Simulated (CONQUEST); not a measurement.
## BaF2 under changes of volume

One of the cells (17.812 Å³/atom); the others are scaled copies at fixed shape and fractional positions:

```
Ba F
1.0
     4.45539    0.00000    0.00000
     0.00000    6.21667    0.00000
     0.00000    0.00000    7.71696
Ba F
4 8
Direct
  0.00000 0.75000 0.33333
  0.50000 0.75000 0.83333
  0.00000 0.25000 0.66667
  0.50000 0.25000 0.16667
  0.00000 0.75000 0.66667
  0.50000 0.75000 0.16667
  0.00000 0.25000 0.33333
  0.50000 0.25000 0.83333
  0.00000 0.00000 0.00000
  0.50000 0.00000 0.50000
  0.00000 0.50000 0.00000
  0.50000 0.50000 0.50000
```

The cell comes from a database or a generator and needn't be the stable form of this composition.

```yaml
Program: CONQUEST 1.3
Functional: PBEsol
Potentials_or_basis: PseudoDojo NC PBEsol, DZP, grid of 48 × 72 × 96 points
k_mesh: 6 × 5 × 4
Occupations: fermi-dirac, width 0.05 eV
Spin: no spin polarisation
```

| volume (Å³/atom) | energy over the lowest point (meV/atom) | pressure (GPa) | gap on the mesh (eV) | largest force (eV/Å) |
| --- | --- | --- | --- | --- |
| 16.743 | 0.00 | -0.8 | 5.88 | 0.006 |
| 17.099 | 3.40 | -2.2 | 5.81 | 0.005 |
| 17.456 | 9.81 | -3.5 | 5.69 | 0.002 |
| 17.812 | 18.88 | -4.6 | 5.57 | 0.009 |
| 18.168 | ? | ? | ? | ? |
| 18.524 | 43.93 | -6.5 | 5.34 | 0.010 |
| 18.881 | 59.28 | -7.3 | 5.23 | 0.004 |

Q: What does the run at 18.168 Å³/atom give?

A: Energy over the lowest point 30.31 meV/atom; pressure -5.6 GPa; gap on the mesh 5.46 eV; largest force 0.005 eV/Å.

Worked out: A Birch-Murnaghan fit of order 3 (a polynomial in V^(-2/3)) to the other rows has its minimum at 16.57 Å³/atom, just outside them, with B0 = V·E''(V) = 77 GPa and B' = 4.9 at fixed shape and positions, which overstates the stiffness. It gives 30.37 meV/atom at 18.168 Å³/atom, against the run's 30.31, and -dE/dV = -5.6 GPa, against -5.6. A parabola through the other rows of the gap, of slope -5.93 eV per unit of ln V there, gives 5.46 eV, against the run's 5.46.

Energies are extrapolated to zero smearing.

Caveats: spin-orbit coupling is left out, which moves the levels of the heavy elements; an odd mesh through Γ misses points on the zone boundary, where band edges often lie; the basis of atomic orbitals isn't converged, which shifts pressures, moduli and gaps.

Time and hardware: 7 timed runs behind this (PBEsol equation of state) needed 5 to 6.6 min of wall time each (median 5.2 min), on one thread of AMD EPYC 7R13 (Zen 3). Launch command: `OMP_NUM_THREADS=1 Conquest`. The hosts were shared, so the times are rough.
